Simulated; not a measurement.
Runs of the program on HfO2. The structure is cubic, space group Fm-3m (No. 225). Conventional cell: a = 5.115 Å, b = 5.115 Å, c = 5.115 Å, α = 90.00°, β = 90.00°, γ = 90.00°. Hf (site symmetry m-3m) has 8 O at 2.21 Å as nearest neighbours. O (site symmetry -43m) is surrounded by 4 Hf at 2.21 Å. Measurements of this composition are mostly on another form, of space group No. 14.

```csv
task,level,potentials or basis,spin,k mesh,cutoff (eV),smearing,basis error allowed,mesh quality,gap on the mesh (eV),pressure (GPa),V0 of scaled cells (Å³/atom),B0 (GPa)
single point,PBE,"all-electron LAPW, scalar-relativistic",off,4 × 4 × 4,343,fermi-dirac 0.04 eV,0.002 eV/atom,coarse,3.71,-2.5,-,-
phonons,BLYP+D4,"all-electron LAPW, non-relativistic",off,9 × 9 × 9,395,fixed,0.001 eV/atom,not flagged,3.39,-,-,-
single point,PBE,"all-electron LAPW, scalar-relativistic",off,6 × 6 × 6,343,fermi-dirac 0.02 eV,0.002 eV/atom,not flagged,3.71,-2.5,-,-
single point,PBE,"all-electron LAPW, scalar-relativistic",off,5 × 5 × 5,327,fermi-dirac 0.03 eV,0.003 eV/atom,coarse,(b),-2.5,-,-
single point,PBE,"all-electron LAPW, scalar-relativistic",off,9 × 9 × 9,371,fermi-dirac 0.05 eV,0.001 eV/atom,not flagged,3.82,-2.5,-,-
band structure,PBEsol,"all-electron LAPW, scalar-relativistic",off,9 × 9 × 9,343,fermi-dirac 0.05 eV,0.002 eV/atom,not flagged,3.69,(c),-,-
band structure,LDA,"all-electron LAPW, scalar-relativistic",off,9 × 9 × 9,343,fermi-dirac 0.05 eV,0.002 eV/atom,not flagged,3.61,(a),-,-
band structure,r2SCAN,"all-electron LAPW, scalar-relativistic",off,9 × 9 × 9,343,fermi-dirac 0.05 eV,0.002 eV/atom,not flagged,4.31,(d),-,-
equation of state,PBEsol,"all-electron LAPW, scalar-relativistic",off,9 × 9 × 9,-,fermi-dirac 0.05 eV,0.002 eV/atom,not flagged,-,-,10.69,265
atomic charges,RPBE-LYP,"all-electron LAPW, inner shells corrected to Dirac's equation","non-collinear, random start",7 × 7 × 7,371,fermi-dirac 0.15 eV,0.001 eV/atom,not flagged,3.99,9.6,-,-
equation of state,r2SCAN,"all-electron LAPW, scalar-relativistic",off,9 × 9 × 9,-,fermi-dirac 0.05 eV,0.002 eV/atom,not flagged,-,-,10.78,271
equation of state,PBE,"all-electron LAPW, scalar-relativistic",off,9 × 9 × 9,-,fermi-dirac 0.05 eV,0.001 eV/atom,not flagged,-,-,11.04,246
```

Alike in all rows: cell as given.

Problem. Estimate the missing entries.

Solution. (a) -16.5; (b) 4.01; (c) -10.2; (d) -8.5.

Caveats: some runs use coarse meshes; spin-orbit coupling is left out, which moves the levels of the heavy elements (some runs); an odd mesh through Γ misses points on the zone boundary, where band edges often lie (some runs); the mesh misses the band edges, which the band path finds closer together (some runs); relativity is left out, which matters for the heavier elements (some runs).

A k mesh can miss the band edges, and the runs leave out spin-orbit coupling on Hf.

Not every run made on this cell is shown here.

Time and hardware: 12 timed runs behind this needed 2.1 to 67 s of wall time each (median 22 s), on 2 threads of various AMD EPYC, Arm Neoverse and Intel Xeon processors. Among them: PBE single point (4 runs, 3 atoms), 2.1 to 29 s each; LDA band structure (3 atoms), 13 s; r2SCAN band structure (3 atoms), 15 s; BLYP+D4 phonon run, 38 s; PBE equation of state (3 atoms), 65 s; r2SCAN equation of state (3 atoms), 67 s. The times give a sense of scale, and aren't a controlled comparison. The hosts were shared with other jobs. The program was a development build.
